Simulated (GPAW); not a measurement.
# ErN in GPAW: convergence with bands over the usual count

Input of the first run (bands over the usual count 0.72); the others differ in this setting and in those tied to it:

run.py

```python
from ase import Atoms
from ase.dft.bandgap import bandgap
from ase.io import write
from ase.units import GPa
from gpaw import GPAW, PW

atoms = Atoms(['Er', 'N'],
              cell=[[0.0, 2.42405, 2.42405],
                    [2.42405, 0.0, 2.42405],
                    [2.42405, 2.42405, 0.0]],
              scaled_positions=[[0.0, 0.0, 0.0],
                                [0.5, 0.5, 0.5]],
              pbc=True)
atoms.set_initial_magnetic_moments([3.0, 0.0])

calc = GPAW(mode=PW(800),
            xc='LDA',
            kpts={'size': (7, 7, 7), 'gamma': True},
            occupations={'name': 'fermi-dirac', 'width': 0.05},
            nbands=20,
            convergence={'density': 1e-05, 'energy': 1e-05},
            maxiter=100,
            txt='gpaw.txt')
atoms.calc = calc
energy = atoms.get_potential_energy()
forces = atoms.get_forces()
stress = atoms.get_stress()
calc.write('gs.gpw')
write('result.traj', atoms)
print(f'Energy: {energy:.6f} eV')
print('Forces (eV/A):')
print(forces.round(4))
print('Stress (GPa):', (stress / GPa).round(3))
print('Moments:', calc.get_magnetic_moments().round(3))
print('Fermi level:', round(calc.get_fermi_level(), 4), 'eV')
print(f'Gap: {bandgap(calc)[0]:.4f} eV, direct: {bandgap(calc, direct=True)[0]:.4f} eV')
```

Potentials or basis: the program's PAW data sets (release 1.2.1) made for this functional, pw.

Run with:

```bash
$ OMP_NUM_THREADS=1 python run.py
```

Hardware: 1 thread of Arm Neoverse V2, on a shared host.

```csv
bands over the usual count,"energy less the tightest run, at zero smearing (meV/atom)",SCF cycles,CPU time (s),peak memory (GiB)
0.72,0.00,18,41,0.2
0.8,0.00,17,43,0.2
0.9,0.00,17,49,0.21
1,0.00,17,53,0.21
1.3,0.00,18,70,0.22
1.7,0.00,17,85,0.23
2.5,0.00,17,130,0.24
```

Against the tightest run, the energy stays within 1 meV/atom from 0.72 on. The tightest run that finished is the yardstick and may itself not be fully converged.

Caveat, for the tightest run too: one-centre terms of the f shell are cut off; the magnetic or orbital state may not be the lowest; spin-orbit coupling is left out, which moves the levels of the heavy elements; without U or exact exchange the f levels are misplaced, which can close gaps and shift moments and volumes. The state reached can hang on the start; a lower one may exist.
